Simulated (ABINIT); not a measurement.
# TaS2 (P1) in ABINIT: convergence with smearing width

Aim: find how far smearing width must go before the results for TaS2 settle, at PBE. This setting moves, with any that are tied to it; all else stays.

Everything below comes from runs of ABINIT 10.8.3 (patched build). Logs are shortened: lines on timing, memory, paths and dates and some standing lists are left out, and cuts for length are marked. The log counts tension as positive stress, the text compression.

### Step 1. The cell of the first run

The typed cell holds 3 atoms: a = 3.350 Å, b = 3.350 Å, c = 5.860 Å, α = 90.00°, β = 90.00°, γ = 120.00°.

The cell isn't the ideal one: atoms moved at random, drawn with an rms of 0.05 Å.

### Step 2. With smearing width 0.272 eV

Input file run.abi:

```
# Pseudopotentials
pp_dirpath "./"
pseudos "Ta.GGA_PBE-JTH.xml, S.GGA_PBE-JTH.xml"

# Structure
acell 3*1.0 Angstrom
rprim
     3.3500000000     0.0000000000     0.0000000000
    -1.6750000000     2.9011851027     0.0000000000
     0.0000000000     0.0000000000     5.8600000000
ntypat 2
znucl 73 16
natom 3
typat 1 2 2
xred
     0.0041220000     0.0003100000     0.0021190000
     0.6660240000     0.3321890000     0.7485360000
     0.3246580000     0.6644960000     0.2458150000
chkprim 0
chksymtnons 0
tolsym 1.0e-6

# Plane-wave basis
ecut 544.227725 eV
pawecutdg 40.0
pawxcdev 0

# k points
kptopt 1
ngkpt 8 8 4
nshiftk 1
shiftk 0.0 0.0 0.0

# Exchange and correlation
ixc 11

# Bands and occupations
nband 17
occopt 7
tsmear 0.00999582

# SCF cycle
nstep 100
tolvrs 1.0e-9

# Output
iomode 3
prtwf 0
prtden 0
prteig 0
prtebands 0
enunit 2
```

Potentials or basis: JTH PAW PBE v2.0.

The run is started by

```bash
> abinit run.abi > log 2>&1
```

Run time: 2.4 min. Hardware: 1 thread of Arm Neoverse V1, shared host; peak memory 0.22 GiB.

It converged, with:

| Quantity | Value |
| --- | --- |
| Free energy | -2169.4881 eV |
| Pressure | 9.9 GPa |
| Largest force | 1.759 eV/Å |
| Band gap on the k mesh | none (metal or under the smearing width) |
| Valence electrons inside the program's atomic spheres | Ta 10.64; S 3.64, 3.67 |

### Step 3. With smearing width 0.2 eV

run.abi, as its differences from that of step 2:

```diff
@@ -39,3 +39,3 @@
 occopt 7
-tsmear 0.00999582
+tsmear 0.00734986
```

Potentials or basis: JTH PAW PBE v2.0.

The run is started by

```bash
> abinit run.abi > log 2>&1
```

It took 2.4 min on 1 thread of Arm Neoverse V1, shared host; peak memory 0.22 GiB.

It converged, with:

- Free energy: -2169.4723 eV
- Pressure: 9.9 GPa
- Largest force: 1.765 eV/Å
- Band gap on the k mesh: none (metal or under the smearing width)
- Valence electrons inside the program's atomic spheres: Ta 10.64; S 3.64, 3.67

### Step 4. With smearing width 0.136 eV

run.abi, as its differences from that of step 3:

```diff
@@ -39,3 +39,3 @@
 occopt 7
-tsmear 0.00734986
+tsmear 0.00499791
```

The run is started by

```bash
> abinit run.abi > log 2>&1
```

It took 2.4 min on 1 thread of Arm Neoverse V1, shared host; peak memory 0.22 GiB.

It converged, with:

- Free energy: -2169.4604 eV
- Pressure: 9.8 GPa
- Largest force: 1.767 eV/Å
- Band gap on the k mesh: none (metal or under the smearing width)
- Valence electrons inside the program's atomic spheres: Ta 10.64; S 3.64, 3.67

### Step 5. With smearing width 0.1 eV

run.abi, as its differences from that of step 4:

```diff
@@ -39,3 +39,3 @@
 occopt 7
-tsmear 0.00499791
+tsmear 0.00367493
```

The run is started by

```bash
> abinit run.abi > log 2>&1
```

Wall time 2.4 min (1 thread of Arm Neoverse V1, shared host); peak memory 0.22 GiB.

It converged, with:

```yaml
Free_energy: -2169.4546 eV
Pressure: 9.8 GPa
Largest_force: 1.767 eV/Å
Band_gap_on_the_k_mesh: none (metal or under the smearing width)
Valence_electrons_inside_the_program's_atomic_spheres: Ta 10.64; S 3.64, 3.67
```

### Step 6. With smearing width 0.05 eV

run.abi, as its differences from that of step 5:

```diff
@@ -39,3 +39,3 @@
 occopt 7
-tsmear 0.00367493
+tsmear 0.00183747
```

Potentials or basis: JTH PAW PBE v2.0.

The run is started by

```bash
> abinit run.abi > log 2>&1
```

Wall time 2.4 min (1 thread of Arm Neoverse V1, shared host); peak memory 0.22 GiB.

It converged, with:

```yaml
Free_energy: -2169.4478 eV
Pressure: 9.8 GPa
Largest_force: 1.764 eV/Å
Band_gap_on_the_k_mesh: none (metal or under the smearing width)
Valence_electrons_inside_the_program's_atomic_spheres: Ta 10.64; S 3.64, 3.67
```

### Step 7. With smearing width 0.025 eV

run.abi, as its differences from that of step 6:

```diff
@@ -39,3 +39,3 @@
 occopt 7
-tsmear 0.00183747
+tsmear 0.00091873
```

The run is started by

```bash
> abinit run.abi > log 2>&1
```

Wall time 2.4 min (1 thread of Arm Neoverse V1, shared host); peak memory 0.22 GiB.

Results (log left out):

* Free energy: -2169.4456 eV
* Pressure: 9.8 GPa
* Largest force: 1.764 eV/Å
* Band gap on the k mesh: none (metal or under the smearing width)
* Valence electrons inside the program's atomic spheres: Ta 10.64; S 3.64, 3.67

### Step 8. With smearing width 0.01 eV

run.abi, as its differences from that of step 7:

```diff
@@ -39,3 +39,3 @@
 occopt 7
-tsmear 0.00091873
+tsmear 0.00036749
```

Potentials or basis: JTH PAW PBE v2.0.

The run is started by

```bash
> abinit run.abi > log 2>&1
```

run.abo:

```text
.Version 10.8.3 of ABINIT
 Symmetries : space group P1 (#  1); Bravais aP (primitive triclinic)
================================================================================
 Values of the parameters that define the memory need of the present run
     intxc =       0    ionmov =       0      iscf =      17    lmnmax =      18
     lnmax =       6     mgfft =      48  mpssoang =       3    mqgrid =    3153
     natom =       3  nloc_mem =       2    nspden =       1   nspinor =       1
    nsppol =       1      nsym =       1    n1xccc =       1    ntypat =       2
    occopt =       7   xclevel =       2
       mpw =        1662          nfft =       34992          nkpt =         132
 PAW method is used; the additional fine FFT grid is defined by:
   mgfftf=        64    nfftf =    102400
================================================================================
================================================================================

--------------------------------------------------------------------------------
------------- Echo of variables that govern the present computation ------------
--------------------------------------------------------------------------------
 -outvars: echo values of preprocessed input variables --------
            acell      1.8897261259E+00  1.8897261259E+00  1.8897261259E+00 Bohr
              amu      1.80947900E+02  3.20660000E+01
          chkprim           0
      chksymtnons           0
             ecut      2.00000000E+01 Hartree
           enunit           2
                       outvar_i_n : Printing only first  50 k-points.
              ixc          11
                       outvar_i_n : Printing only first  50 k-points.
         kptrlatt        8    0    0      0    8    0      0    0    4
          kptrlen      4.42951804E+01
            natom           3
            nband          17
            ngfft          27      27      48
          ngfftdg          40      40      64
             nkpt         132
            nstep         100
             nsym           1
           ntypat           2
                       prtocc : prtvol=0, do not print more k-points.
           occopt           7
        pawecutdg      4.00000000E+01 Hartree
         pawxcdev           0
           prtden           0
        prtebands           0
           prteig           0
            prtwf           0
            rprim      3.3500000000E+00  0.0000000000E+00  0.0000000000E+00
                      -1.6750000000E+00  2.9011851027E+00  0.0000000000E+00
                       0.0000000000E+00  0.0000000000E+00  5.8600000000E+00
          spgroup           1
           tolsym      1.00000000E-06
           tolvrs      1.00000000E-09
           tsmear      3.67490000E-04 Hartree
            typat      1  2  2
           useylm           1
                       outvars : Printing only first  50 k-points.
           xangst      1.3289450000E-02  8.9936738184E-04  1.2417340000E-02
                       1.6747638250E+00  9.6374177808E-01  4.3864209600E+00
                      -2.5426500000E-02  1.9278258960E+00  1.4404759000E+00
            xcart      2.5113420864E-02  1.6995580382E-03  2.3465371812E-02
                       3.1648449548E+00  1.8212080167E+00  8.2891342873E+00
                      -4.8049121340E-02  3.6430629619E+00  2.7221049420E+00
             xred      4.1220000000E-03  3.1000000000E-04  2.1190000000E-03
                       6.6602400000E-01  3.3218900000E-01  7.4853600000E-01
                       3.2465800000E-01  6.6449600000E-01  2.4581500000E-01
            znucl       73.00000   16.00000

================================================================================

 chkinp: Checking input parameters for consistency.

================================================================================
== DATASET  1 ==================================================================

--- !DatasetInfo
iteration_state: {dtset: 1, }
dimensions: {natom: 3, nkpt: 132, mband: 17, nsppol: 1, nspinor: 1, nspden: 1, mpw: 1662, }
cutoff_energies: {ecut:  20.0, pawecutdg:  40.0, }
[... 119 lines left out ...]
 reduced coordinates (array xred) for    3 atoms
       0.004122000000      0.000310000000      0.002119000000
       0.666024000000      0.332189000000      0.748536000000
       0.324658000000      0.664496000000      0.245815000000
 rms dE/dt=  1.5520E-01; max dE/dt=  2.1552E-01; dE/dt below (all hartree)
    1       0.039878147868     -0.013766230027      0.162176519070
    2      -0.006380120965     -0.000144659084      0.215522826071
    3      -0.034181574032      0.014212740546     -0.375288350769

 cartesian coordinates (angstrom) at end:
    1      0.01328945000000     0.00089936738184     0.01241734000000
    2      1.67476382500000     0.96374177808081     4.38642096000000
    3     -0.02542650000000     1.92782589600374     1.44047590000000

 cartesian forces (hartree/bohr) at end:
    1     -0.00633527748402    -0.00112835622833    -0.01457249776198
    2      0.00097183346092     0.00060582678299    -0.01938984416663
    3      0.00536344402311     0.00052252944534     0.03396234192861
 frms,max,avg= 1.4195165E-02 3.3962342E-02   3.599E-05  2.427E-06 -7.257E-05 h/b

 cartesian forces (eV/Angstrom) at end:
    1     -0.32577306648565    -0.05802241014967    -0.74934796372311
    2      0.04997368583685     0.03115286573494    -0.99706587576813
    3      0.27579938064881     0.02686954441473     1.74641383949124
 frms,max,avg= 7.2994474E-01 1.7464138E+00   1.851E-03  1.248E-04 -3.732E-03 e/A
 length scales=  1.889726125908  1.889726125908  1.889726125908 bohr
              =  1.000000000000  1.000000000000  1.000000000000 angstroms
 Fermi (or HOMO) energy (hartree) =   0.17672   Average Vxc (hartree)=  -0.39087
 Eigenvalues (hartree) for nkpt= 132  k points:
 kpt#   1, nband= 17, wtk=  0.00391, kpt=  0.0000  0.0000  0.0000 (reduced coord)
  -2.35287   -1.12089   -1.11973   -1.11938   -0.38331   -0.30616   -0.08163    0.01582
   0.01709    0.12469    0.14442    0.14472    0.17576    0.17735    0.18728    0.32469
   0.32812
      occupation numbers for kpt#   1
   2.00000    2.00000    2.00000    2.00000    2.00000    2.00000    2.00000    2.00000
   2.00000    2.00000    2.00000    2.00000    1.99980    0.01555    0.00000    0.00000
   0.00000
 prteigrs : prtvol=0 or 1, do not print more k-points.

 Fermi (or HOMO) energy (eV) =   4.80887   Average Vxc (eV)= -10.63605
 Eigenvalues (   eV  ) for nkpt= 132  k points:
 kpt#   1, nband= 17, wtk=  0.00391, kpt=  0.0000  0.0000  0.0000 (reduced coord)
 -64.02496  -30.50105  -30.46930  -30.45976  -10.43046   -8.33094   -2.22118    0.43035
   0.46501    3.39304    3.92974    3.93808    4.78261    4.82597    5.09617    8.83518
   8.92849
 prteigrs : prtvol=0 or 1, do not print more k-points.

--- !EnergyTerms
iteration_state     : {dtset: 1, }
comment             : Components of total free energy in Hartree
kinetic             :  1.50023770180103E+01
hartree             :  2.08443110158635E+01
xc                  : -1.56192136108538E+01
Ewald energy        : -5.51787400338722E+01
psp_core            :  5.42351859038097E+00
local_psp           : -3.82015929013165E+01
PAW spherical_terms : -1.19962829743837E+01
internal            : -7.97256228961714E+01
'-kT*entropy'       : -8.47629780169219E-06
total_energy        : -7.97256313724693E+01
total_energy_eV     : -2.16944494898096E+03
...

--- !EnergyTermsDC
iteration_state     : {dtset: 1, }
comment             : '"Double-counting" decomposition of free energy'
band_energy         : -1.22932856407442E+01
Ewald energy        : -5.51787400338722E+01
psp_core            :  5.42351859038097E+00
xc_dc               : -2.47744019728397E+01
PAW spherical_terms :  7.09728505288480E+00
internal            : -7.97256240041904E+01
'-kT*entropy'       : -8.47629780169219E-06
total_energy_dc     : -7.97256324804882E+01
total_energy_dc_eV  : -2.16944497913169E+03
...

--- !EnergyTermsWithPAWCore
iteration_state     : {dtset: 1, }
comment             : 'Components of total free energy, including PAW core contributions'
Total energy        : -1.64034164414293E+04
Total energy DC     : -1.64034164425373E+04
Total energy (eV)   : -4.46359700541408E+05
Total energy DC (eV): -4.46359700571558E+05
...

 Cartesian components of stress tensor (hartree/bohr^3)
  sigma(1 1)= -2.75867838E-04  sigma(3 2)=  3.88603325E-07
  sigma(2 2)= -2.83059662E-04  sigma(3 1)= -2.89523063E-05
  sigma(3 3)= -4.40854335E-04  sigma(2 1)=  2.74772555E-05

-Cartesian components of stress tensor (GPa)         [Pressure=  9.8049E+00 GPa]
- sigma(1 1)= -8.11631199E+00  sigma(3 2)=  1.14331046E-02
- sigma(2 2)= -8.32790279E+00  sigma(3 1)= -8.51806259E-01
- sigma(3 3)= -1.29703823E+01  sigma(2 1)=  8.08408767E-01

== END DATASET(S) ==============================================================
================================================================================

 -outvars: echo values of variables after computation  --------
            acell      1.8897261259E+00  1.8897261259E+00  1.8897261259E+00 Bohr
           etotal     -7.9725632480E+01
            fcart     -6.3352774840E-03 -1.1283562283E-03 -1.4572497762E-02
                       9.7183346092E-04  6.0582678299E-04 -1.9389844167E-02
                       5.3634440231E-03  5.2252944534E-04  3.3962341929E-02
            rprim      3.3500000000E+00  0.0000000000E+00  0.0000000000E+00
                      -1.6750000000E+00  2.9011851027E+00  0.0000000000E+00
                       0.0000000000E+00  0.0000000000E+00  5.8600000000E+00
           strten     -2.7586783753E-04 -2.8305966249E-04 -4.4085433458E-04
                       3.8860332523E-07 -2.8952306255E-05  2.7477255516E-05
           xangst      1.3289450000E-02  8.9936738184E-04  1.2417340000E-02
                       1.6747638250E+00  9.6374177808E-01  4.3864209600E+00
                      -2.5426500000E-02  1.9278258960E+00  1.4404759000E+00
             xred      4.1220000000E-03  3.1000000000E-04  2.1190000000E-03
                       6.6602400000E-01  3.3218900000E-01  7.4853600000E-01
                       3.2465800000E-01  6.6449600000E-01  2.4581500000E-01
 Calculation completed.
```

Wall time 2.4 min (1 thread of Arm Neoverse V1, shared host); peak memory 0.22 GiB.

What came out:

```
Free energy                                           : -2169.4450 eV
Pressure                                              : 9.8 GPa
Largest force                                         : 1.768 eV/Å
Band gap on the k mesh                                : none (metal or under the smearing width)
Valence electrons inside the program's atomic spheres : Ta 10.64; S 3.64, 3.67
```

### Step 9. Summary

```csv
smearing width,"energy less the tightest run, at zero smearing (meV/atom)",pressure (GPa),largest force (eV/Å),SCF cycles,CPU time (s),peak memory (GiB)
0.272 eV,-3.63,9.92,1.759,15,150,0.22
0.2 eV,-2.44,9.87,1.765,15,140,0.22
0.136 eV,-1.33,9.84,1.767,15,140,0.22
0.1 eV,-0.66,9.83,1.767,15,150,0.22
0.05 eV,-0.05,9.81,1.764,15,150,0.22
0.025 eV,0.00,9.80,1.764,15,150,0.22
0.01 eV,0.00,9.80,1.768,15,150,0.22
```

Against the tightest run, the energy stays within 1 meV/atom from 0.1 eV on; the pressure stays within 0.1 GPa from 0.2 eV on; the largest force stays within 0.005 eV/Å from 0.2 eV on. Narrower smearing needs a denser k mesh, so at a fixed mesh the narrowest width isn't the most accurate. The tightest run that finished is the yardstick and may itself not be fully converged.
